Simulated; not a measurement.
Write the native input for the program that does the following.

| Property | Result |
| --- | --- |
| Task | elastic constants |
| Functional | LDA |
| Potentials or basis | all-electron LAPW, scalar-relativistic |
| Cutoff | 195 eV (chosen from the basis error) |
| Basis error allowed | 0.001 eV/atom |
| k mesh | 6 × 6 × 6 |
| Occupations | fermi-dirac, width 0.05 eV |
| Spin | no spin polarisation |

Crystal: YSb.

```
Sb Y
1.0
     0.00000    3.09500    3.09500
     3.09500    0.00000    3.09500
     3.09500    3.09500    0.00000
Sb Y
1 1
Cartesian
  0.0000 0.0000 0.0000
  3.0950 3.0950 3.0950
```

One way to write it, as run:

input.yaml

```yaml
crystal:
  lattice:
    - [0.0, 3.095, 3.095]
    - [3.095, 0.0, 3.095]
    - [3.095, 3.095, 0.0]
  atoms:
    - { symbol: Sb, position: [0.0, 0.0, 0.0] }
    - { symbol: "Y", position: [0.5, 0.5, 0.5] }
kpoints:
  mp_grid: { grid: [6, 6, 6] }
scf:
  occupations: { method: fermi_dirac, width: 0.05 }
hamiltonian:
  xc: lda
  pseudopotentials: { kind: all_electron, lapw: { basis_error: 0.001 } }
output:
  forces: true
  stress: true
elastic:
  mode: clamped_ion
  stencil: two_point
```

Potentials or basis: all-electron LAPW, scalar-relativistic.

Launch:

```console
$ dft run input.yaml --threads 1 --pin off --max-ram 3072MiB --backend cpu --events-out ev --progress --plain --runs-dir out
```

It gave:

```
Pressure                                    : -3.8 GPa
Band gap on the k mesh                      : none (metal or under the smearing width)
Clamped-ion elastic constants C11, C12, C44 : 127, 16, 22 GPa
Voigt bulk modulus                          : 53 GPa
```

Caveat: the k mesh is thin for a metal, which can move the energy by tens of meV per atom; a metal's response needs a denser mesh; the cell is more than 3 GPa from zero pressure, which shifts response properties; elastic constants of metals need much finer meshes, so these are rough.

Run time: 44 s on 1 thread of Arm Neoverse V2, with other jobs on the host, peak memory 0.36 GiB.
